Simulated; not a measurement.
ZrCu under changes of volume

One of the cells (17.206 Å³/atom); the others are scaled copies at fixed shape and fractional positions:

```
Zr Cu
1.0
     3.25266    0.00000    0.00000
     0.00000    3.25266    0.00000
     0.00000    0.00000    3.25266
Zr Cu
1 1
Direct
  0.50000 0.50000 0.50000
  0.00000 0.00000 0.00000
```

The cell comes from a database or a generator and needn't be the stable form of this composition.

- Program: an electronic-structure code
- Functional: PBE
- Potentials or basis: built-in PAW
- Cutoff: 420 eV (not typed: the program's choice for these potentials)
- k mesh: 8 × 8 × 8
- Occupations: fermi-dirac, width 0.05 eV
- Spin: no spin polarisation

```tsv
volume (Å³/atom)	energy over the lowest point (meV/atom)	pressure (GPa)
16.174	?	?
16.518	22.29	7.7
16.862	9.03	4.8
17.206	1.79	2.1
17.550	0.00	-0.3
17.895	3.11	-2.5
18.239	10.67	-4.4
```

Task: What does the run at 16.174 Å³/atom give?

Result: Energy over the lowest point 42.18 meV/atom; pressure 11.0 GPa.

Worked out: A Birch-Murnaghan fit of order 3 (a polynomial in V^(-2/3)) to the other rows has its minimum at 17.50 Å³/atom with B0 = V·E''(V) = 118 GPa and B' = 4.2. It gives 42.23 meV/atom at 16.174 Å³/atom, against the run's 42.18, and -dE/dV = 11.0 GPa, against 11.0.

Energies are extrapolated to zero smearing.

Cost: 7 timed runs behind this (PBE single point; inputs of 2 atoms) needed 0.59 to 0.9 s of wall time each (median 0.71 s), on 2 threads of AMD EPYC 9R14 (Zen 4). Launch command: `dft run input.yaml --threads 2 --pin off --max-ram 5120MiB --backend cpu --events-out ev --progress --plain --runs-dir out`. The hosts were shared, so the times are rough. The program was a development build.
